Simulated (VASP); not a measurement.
AgBr: single point with r2SCAN-EpsX

The system is AgBr.

```
Ag Br
1.0
     0.00000    2.87015    2.87015
     2.87015    0.00000    2.87015
     2.87015    2.87015    0.00000
Ag Br
1 1
Direct
  0.00000 0.00000 0.00000
  0.50000 0.50000 0.50000
```

```yaml
Program: VASP 6.6.1
Task: single point
Functional: r2SCAN-EpsX
Potentials_or_basis: VASP PAW PBE potentials, release 64 (Ag, Br)
Cutoff: 520 eV
k_mesh: 4 × 4 × 4
Occupations: gaussian, width 0.05 eV
Spin: no spin polarisation
```

```json
{"Pressure": "1.4 GPa", "Band gap on the k mesh": "2.45 eV, indirect (least direct gap 4.38 eV)"}
```

Levels at points of the mesh, in eV from the valence-band top:
| k point | band 7 | band 8 | band 9 | band 10 | band 11 | band 12 |
| --- | --- | --- | --- | --- | --- | --- |
| (0.00, 0.00, 0.00) | -1.93 | -1.93 | -1.93 | 2.45 | 11.72 | 11.72 |
| (0.50, 0.00, 0.00) | -2.40 | 0.00 | 0.00 | 5.40 | 8.66 | 8.66 |
| (0.50, 0.50, 0.00) | -2.75 | -2.75 | -2.63 | 3.44 | 8.60 | 11.09 |

Run time: 8.9 min on 1 thread of Intel(R) Xeon(R) Platinum 8488C (Sapphire Rapids) (shared host), peak memory 0.26 GiB.

Caveat: the k mesh is coarse (spacing up to 0.47 Å⁻¹), so the values aren't converged, least of all with exact exchange; the PAW data sets were made with another functional, which shifts forces and pressure a little. A k mesh can miss the band edges.
